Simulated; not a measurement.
The system is CuO.

```
Cu O
1.0
     4.16094    0.00000    0.00000
     0.00000    4.16094    0.00000
     0.00000    0.00000    3.88764
Cu O
3 3
Cartesian
  2.0805 0.0000 1.9438
  0.0000 2.0805 1.9438
  0.0000 0.0000 0.0000
  0.0000 0.0000 1.9438
  2.0805 0.0000 0.0000
  0.0000 2.0805 0.0000
```

Measurements of this composition are mostly on another form, of space group No. 15.

Program: an electronic-structure code. Alike in all runs: potentials or basis built-in PAW; no spin polarisation; cell as given; k mesh 7 × 7 × 7; smearing fermi-dirac 0.05 eV.

**Question.** Order these runs on this cell by their pressure, lowest first.
A. level r2SCAN; cutoff (eV) 500; points for each segment of the path 14
B. level BLYP; cutoff (eV) 420
C. level PBEsol+U; U Cu d U = 4.5 eV; cutoff (eV) 420; points for each segment of the path 14; hubbard projectors ortho-atomic (the default); double counting fll (the default)
D. level LDA; cutoff (eV) 420

**Answer.** D (-11.5 GPa), A (-4.8 GPa), C (-3.0 GPa), B (7.5 GPa).

Caveats: an odd number of electrons without spin polarisation forces a metal; a magnetic or distorted state may lie lower; the run has no spin polarisation; the PAW data sets come from PBE, with cores solved anew for the run's functional, which leaves a small shift of forces and pressure; the potentials were made for another functional, which shifts forces and pressure (some runs); U without spin polarisation on a metal has little footing (some runs).

Not every run made on this cell is shown here.

Timing: 4 timed runs behind this (inputs of 6 atoms) took 12 to 21 s of wall time each, on 2 threads of Arm Neoverse V1 or Arm Neoverse V2. Among them: PBEsol+U band structure, 14 s; r2SCAN band structure, 21 s. The times give a sense of scale, and aren't a controlled comparison. The hosts were shared, so the times are rough. The program was a development build.
